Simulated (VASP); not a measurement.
Set up this calculation in VASP 6.6.1, as the native input.

```yaml
Task: single point
Functional: PBE
Potentials_or_basis: VASP PAW PBE potentials, release 64 (As, Ga_d)
Cutoff: 520 eV
k_mesh: 8 × 8 × 4
Occupations: gaussian, width 0.023 eV
Spin: no spin polarisation
Further_INCAR_settings: ALGO = Normal; EDIFF = 1e-07; NBANDS = 26
```

The structure of GaAs lies in POSCAR:

```
GaAs
1.0
    3.9935904432      0.0000000000      0.0000000000
   -1.9967952216      3.4585507761      0.0000000000
    0.0000000000      0.0000000000      6.5861091900
As Ga
2 2
Direct
    0.6666666667      0.3333333333      0.8740159000
    0.3333333333      0.6666666667      0.3740159000
    0.6666666667      0.3333333333      0.4999841000
    0.3333333333      0.6666666667      0.9999841000
```

Measurements of this composition are mostly on another form, of space group No. 216.

One way to write it, as run:

INCAR

```
SYSTEM = GaAs
PREC = Accurate
ENCUT = 520
EDIFF = 1E-7
ISMEAR = 0
SIGMA = 0.023
LREAL = .FALSE.
LASPH = .TRUE.
NELM = 60
ALGO = Normal
ISIF = 2
LWAVE = .FALSE.
LCHARG = .FALSE.
GGA = PE
NBANDS = 26
```

KPOINTS

```
Automatic mesh
0
G
  8 8 4
  0 0 0
```

Potentials or basis: VASP PAW PBE potentials, release 64 (As, Ga_d).

Launch:

```sh
$ cat potpaw_PBE.64/As/POTCAR potpaw_PBE.64/Ga_d/POTCAR > POTCAR
$ mpirun -np 1 vasp_std > vasp.out
```

Results of the run:

```
Pressure               : 2.9 GPa
Largest force          : 0.015 eV/Å
Band gap on the k mesh : 0.47 eV, direct
```

Wall time 37 s on 1 thread of Intel(R) Xeon(R) 6975P-C (Granite Rapids) (shared host), peak memory 0.22 GiB.
